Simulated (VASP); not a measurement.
# GeSe (Fm-3m) in VASP: further runs, part 3 of 3

VASP 6.6.1. The steps go on from the part before.

**4. Relaxation of cell and atoms, PBE+D3(BJ)**

This run uses another cell than the first one, of 22.15 Å³/atom, 1.017 times its volume.

INCAR

```
SYSTEM = GeSe
  PREC = Accurate
  ENCUT = 600
  EDIFF = 1E-6
  ISMEAR = 0
  SIGMA = 0.01
  LREAL = .False.
  LASPH = .True.
  NELM = 100
  ALGO = Fast
  ISIF = 3
  LWAVE = .False.
  LCHARG = .False.
  GGA = PE
  IVDW = 12
  IBRION = 2
  NSW = 100
  EDIFFG = -0.005
```

KPOINTS

```
Automatic mesh
0
Gamma
  12 12 12
  0 0 0
```

POSCAR

```
GeSe
1.0
    0.0000000000      2.8084536552      2.8084536552
    2.8084536552      0.0000000000      2.8084536552
    2.8084536552      2.8084536552      0.0000000000
Ge Se
1 1
Direct
    0.0000000000      0.0000000000      0.0000000000
    0.5000000000      0.5000000000      0.5000000000
```

Potentials or basis: VASP PAW PBE potentials, release 64 (Ge_d, Se).

The run is started by

```sh
$ cat potpaw_PBE.64/Ge_d/POTCAR potpaw_PBE.64/Se/POTCAR > POTCAR
$ mpirun -np 1 vasp_std > vasp.out
```

OUTCAR:

```text
SYSTEM = GeSe
   PREC = Accurate
   ENCUT = 600
   EDIFF = 1E-6
   ISMEAR = 0
   LREAL = .False.
   LASPH = .True.
   NELM = 100
   ISIF = 3
   GGA = PE
   IVDW = 12
   IBRION = 2
   NSW = 100
   EDIFFG = -0.005
 IVDW          = 12

 ion  position               nearest neighbor table
   1  0.000  0.000  0.000-   2 2.81   2 2.81   2 2.81   2 2.81   2 2.81   2 2.81
   2  0.500  0.500  0.500-   1 2.81   1 2.81   1 2.81   1 2.81   1 2.81   1 2.81

  LATTYP: Found a face centered cubic cell.
 ALAT       =     5.6169073104

  Lattice vectors:

 A1 = (   0.0000000000,   2.8084536552,   2.8084536552)
 A2 = (   2.8084536552,   0.0000000000,   2.8084536552)
 A3 = (   2.8084536552,   2.8084536552,   0.0000000000)

Analysis of symmetry for initial positions (statically):
=====================================================================
 Subroutine PRICEL returns:
 Original cell was already a primitive cell.

 Routine SETGRP: Setting up the symmetry group for a
 face centered cubic supercell.

 Subroutine GETGRP returns: Found 48 space group operations
 (whereof 48 operations were pure point group operations)
 out of a pool of 48 trial point group operations.

The static configuration has the point symmetry O_h .

Analysis of symmetry for dynamics (positions and initial velocities):
=====================================================================
 Subroutine PRICEL returns:
 Original cell was already a primitive cell.

 Routine SETGRP: Setting up the symmetry group for a
 face centered cubic supercell.

 Subroutine GETGRP returns: Found 48 space group operations
 (whereof 48 operations were pure point group operations)
 out of a pool of 48 trial point group operations.

The dynamic configuration has the point symmetry O_h .

 Subroutine INISYM returns: Found 48 space group operations
 (whereof 48 operations are pure point group operations),
 and found     1 'primitive' translations

----------------------------------------------------------------------------------------

                                     Primitive cell

  volume of cell :      44.3029

  direct lattice vectors                    reciprocal lattice vectors
     0.000000000  2.808453655  2.808453655    -0.178033915  0.178033915  0.178033915
     2.808453655  0.000000000  2.808453655     0.178033915 -0.178033915  0.178033915
     2.808453655  2.808453655  0.000000000     0.178033915  0.178033915 -0.178033915

  length of vectors
     3.971753248  3.971753248  3.971753248     0.308363787  0.308363787  0.308363787

  position of ions in fractional coordinates (direct lattice)
     0.000000000  0.000000000  0.000000000
     0.500000000  0.500000000  0.500000000

  ion indices of the primitive-cell ions
   primitive index   ion index
                 1           1
                 2           2

----------------------------------------------------------------------------------------

 KPOINTS: Automatic mesh

Automatic generation of k-mesh.
 Grid dimensions read from file:
 generate k-points for:   12   12   12

 Generating k-lattice:

  Cartesian coordinates                     Fractional coordinates (reciprocal lattice)
    -0.014836160  0.014836160  0.014836160     0.083333333  0.000000000  0.000000000
     0.014836160 -0.014836160  0.014836160     0.000000000  0.083333333  0.000000000
     0.014836160  0.014836160 -0.014836160     0.000000000  0.000000000  0.083333333

  Length of vectors
     0.025696982  0.025696982  0.025696982

  Shift w.r.t. Gamma in fractional coordinates (k-lattice)
     0.000000000  0.000000000  0.000000000

 Subroutine IBZKPT returns following result:
 ===========================================

 Found     72 irreducible k-points:

 Following reciprocal coordinates:
            Coordinates               Weight
  0.000000  0.000000  0.000000      1.000000
  0.083333  0.000000  0.000000      8.000000
  0.166667  0.000000  0.000000      8.000000
  0.250000  0.000000  0.000000      8.000000
  0.333333  0.000000  0.000000      8.000000
  0.416667  0.000000  0.000000      8.000000
[... 16 lines left out ...]
  0.500000  0.166667  0.000000     24.000000
 -0.416667  0.166667  0.000000     24.000000
 [... further k-points ...]
   k-points           NKPTS =     72   k-points in BZ     NKDIM =     72   number of bands    NBANDS=     14
   number of dos      NEDOS =    301   number of ions     NIONS =      2
   total plane-waves  NPLWV =  32768
   dimension x,y,z NGX =    32 NGY =   32 NGZ =   32
   dimension x,y,z NGXF=    64 NGYF=   64 NGZF=   64
   ions per type =               1   1
   NGX,Y,Z   is equivalent  to a cutoff of  13.39, 13.39, 13.39 a.u.
   NGXF,Y,Z  is equivalent  to a cutoff of  26.79, 26.79, 26.79 a.u.
 SYSTEM =  GeSe
   PREC   = accura    normal or accurate (medium, high low for compatibility)
   ISTART =      0    job   : 0-new  1-cont  2-samecut
   ICHARG =      2    charge: 1-file 2-atom 10-const
   ISPIN  =      1    spin polarized calculation?
   LNONCOLLINEAR =      F non collinear calculations
   LSORBIT =      F    spin-orbit coupling
   LASPH  =      T    aspherical Exc in radial PAW
   ENCUT  =  600.0 eV  44.10 Ry    6.64 a.u.   7.93  7.93  7.93*2*pi/ulx,y,z
   NELM   =    100;   NELMIN=  2; NELMDL= -5     # of ELM steps
   EDIFF  = 0.1E-05   stopping-criterion for ELM
   LREAL  =      F    real-space projection
   EDIFFG = -.5E-02   stopping-criterion for IOM
   NSW    =    100    number of steps for IOM
   IBRION =      2    ionic relax: 0-MD 1-quasi-New 2-CG
   NFREE  =      1    steps in history (QN), initial steepest desc. (CG)
   ISIF   =      3    stress and relaxation
   ISYM   =      2    0-nonsym 1-usesym 2-fastsym
   POTIM  = 0.5000    time-step for ionic-motion
   TEBEG  =    0.0;   TEEND  =   0.0 temperature during run
   PSTRESS=    0.0 pullay stress
   NELECT =      20.0000    total number of electrons
   NUPDOWN=      -1.0000    fix difference up-down
   EMIN   =  10.00;   EMAX   =-10.00  energy-range for DOS
   EFERMI =   0.00;   METHOD = LEGACY
   ISMEAR =     0;   SIGMA  =   0.01  broadening in eV -4-tet -1-fermi 0-gaus
   EFERMI_NEDOS =   21; number of points for ismear=-14 and -15
   IALGO  =     68    algorithm
   IMIX   =      4    mixing-type and parameters
     AMIX     =   0.40;   BMIX     =  1.00
     AMIX_MAG =   1.60;   BMIX_MAG =  1.00
  volume/ion in A,a.u.               =      22.15       149.49
  Fermi-wavevector in a.u.,A,eV,Ry     =   1.255859  2.373230 21.458864  1.577182
  Thomas-Fermi vector in A             =   2.389595
   LORBIT       =      0    0 simple, 1 ext, 2 COOP (PROOUT), +10 PAW based schemes
   GGA     = PE    functional components
   LHFCALC =     F    Hartree Fock is set to
   AEXX    =    0.0000 exact exchange contribution
   IVDW    =    12    specifies the selected vdW correction
   LEPSILON=     F    determine dielectric tensor
   LRPA    =     F    only Hartree local field effects (RPA)
 conjugate gradient relaxation of ions
 non-spin polarized calculation
 RMM-DIIS sequential band-by-band and
 Gauss-broadening in eV      SIGMA  =   0.01
  energy-cutoff  :      600.00
  volume of cell :       44.30
 maximum number of plane-waves:      1492
   NGX = 15   NGY = 15   NGZ = 15

--------------------------------------- Ionic step        1  -------------------------------------------

 number of electron      19.9999995 magnetization

 Free energy of the ion-electron system (eV)
  ---------------------------------------------------
  ext. energy  EPLUGINS =         0.00000000
  ---------------------------------------------------
  free energy    TOTEN  =        -8.44211154 eV

  energy without entropy =       -8.44211154  energy(sigma->0) =       -8.44211154

------------------------ aborting loop because EDIFF is reached ----------------------------------------

 Edisp (eV)   -0.69454

 E8    (eV) :    -0.2977
[... 151 lines left out ...]
--------------------------------------- Ionic step        5  -------------------------------------------

 number of electron      19.9999989 magnetization

 Free energy of the ion-electron system (eV)
  ---------------------------------------------------
  ext. energy  EPLUGINS =         0.00000000
  ---------------------------------------------------
  free energy    TOTEN  =        -8.43249983 eV

  energy without entropy =       -8.43249983  energy(sigma->0) =       -8.43249983

 E-fermi :   5.5948     XC(G=0): -10.2242

 val. band max:        5.4634609428   @ k =   0.5000   0.0000   0.0000
 cond. band min:       5.6583182288   @ k =   0.5000   0.0000   0.0000
 fundamental gap:      0.1948572859
 Fermi energy:         5.5948430866

 k-point     1 :       0.0000    0.0000    0.0000
  band No.  band energies     occupation
      1     -19.7099      2.00000
      2     -19.7099      2.00000
      3     -19.7066      2.00000
      4     -19.7066      2.00000
      5     -19.7066      2.00000
      6      -9.6192      2.00000
      7       0.0284      2.00000
      8       3.0682      2.00000
      9       3.0682      2.00000
     10       3.0682      2.00000
     11       9.5738      0.00000
     12       9.5738      0.00000
     13       9.5738      0.00000
     14      11.3939      0.00000
[... 377 lines left out ...]
      1     -19.7142      2.00000
      2     -19.7118      2.00000
      3     -19.7049      2.00000
      4     -19.7024      2.00000
      5     -19.7015      2.00000
      6      -7.9785      2.00000
      7      -3.8895      2.00000
      8       1.3532      2.00000
      9       2.7758      2.00000
     10       3.9266      2.00000
     11       6.8803      0.00000
     12       6.9409      0.00000
     13       9.1033      0.00000
     14      13.6561      0.00000

 [... further k-points ...]

------------------------ aborting loop because EDIFF is reached ----------------------------------------

 Edisp (eV)   -0.70635

 E8    (eV) :    -0.3028
[... 25 lines left out ...]
  FREE ENERGIE OF THE ION-ELECTRON SYSTEM (eV)
  ---------------------------------------------------
  free  energy   TOTEN  =        -9.1388535018 eV

  energy  without entropy=       -9.1388535018  energy(sigma->0) =       -9.13885350

 reached required accuracy - stopping structural energy minimisation
```

CONTCAR:

```text
GeSe
   1.00000000000000
     0.0000000000000000    2.7928008900898296    2.7928008900898296
     2.7928008900898296    0.0000000000000000    2.7928008900898296
     2.7928008900898296    2.7928008900898296    0.0000000000000000
  Ge              Se
     1     1
Direct
     0.0000000000000000    0.0000000000000000    0.0000000000000000
     0.5000000000000000    0.5000000000000000    0.5000000000000000

  0.00000000E+00  0.00000000E+00  0.00000000E+00
  0.00000000E+00  0.00000000E+00  0.00000000E+00
```

Run time: 54 s. Hardware: 1 thread of Intel Xeon 6975P-C (Granite Rapids), shared host; peak memory 0.23 GiB.

Results:

| Property | Result |
| --- | --- |
| Free energy | -9.1389 eV |
| Relaxed volume | 21.78 Å³/atom |
| Relaxed cell | a = 3.950 Å, b = 3.950 Å, c = 3.950 Å, α = 60.00°, β = 60.00°, γ = 60.00° |
| Space group after relaxing (to 0.05 Å) | Fm-3m (No. 225) |
| Energy gained by relaxing | 1.1 meV/atom |
| Ionic steps | 5 |
| Pressure after relaxing | 0.0 GPa |
| Band gap on the k mesh | 0.19 eV, direct |
| Dispersion energy per atom | -0.353 eV |

The path:
| step | energy change (eV) | largest force (eV/Å) | pressure (GPa) | volume (Å³) |
| --- | --- | --- | --- | --- |
| 1 | 0.0000 | 0.0000 | -1.01 | 44.30 |
| 2 | -0.0021 | 0.0000 | 0.31 | 43.41 |
| 3 | -0.0022 | 0.0000 | -0.18 | 43.61 |
| 4 | -0.0022 | 0.0000 | 0.14 | 43.53 |
| 5 | -0.0022 | 0.0000 | 0.00 | 43.57 |

Final structure:
```
CELL_PARAMETERS angstrom
0.00000 2.79280 2.79280
2.79280 0.00000 2.79280
2.79280 2.79280 0.00000
ATOMIC_POSITIONS crystal
Ge 0.00000 0.00000 0.00000
Se 0.50000 0.50000 0.50000
```

Levels at points of the mesh, in eV from the valence-band top:
| k point | band 8 | band 9 | band 10 | band 11 | band 12 | band 13 |
| --- | --- | --- | --- | --- | --- | --- |
| (0.00, 0.00, 0.00) | -2.40 | -2.40 | -2.40 | 4.11 | 4.11 | 4.11 |
| (0.50, 0.00, 0.00) | -2.15 | -2.15 | 0.00 | 0.19 | 0.58 | 0.58 |
| (0.50, 0.50, 0.00) | -6.56 | -4.29 | -4.29 | 2.71 | 5.71 | 5.71 |

A k mesh can miss the band edges.

**5. The runs side by side**

| task | cell | k mesh | cutoff (eV) | smearing | gap on the mesh (eV) | pressure (GPa) |
| --- | --- | --- | --- | --- | --- | --- |
| single point | Fm-3m, 21.78 Å³/atom | 10 × 10 × 10 | 520 | gaussian 0.03 eV | 0.20 | -0.1 |
| single point | Fm-3m, 21.78 Å³/atom | 12 × 12 × 12 | 520 | gaussian 0.01 eV | 0.20 | 0.0 |
| relaxation of cell and atoms | relaxed | 12 × 12 × 12 | 600 | gaussian 0.01 eV | 0.19 | 0.0 |

Alike in all rows: level PBE+D3(BJ); potentials or basis VASP PAW PBE potentials, release 64 (Ge_d, Se); no spin polarisation.

Total energies depend on the potentials used, so only differences within one code and one set of settings carry meaning.
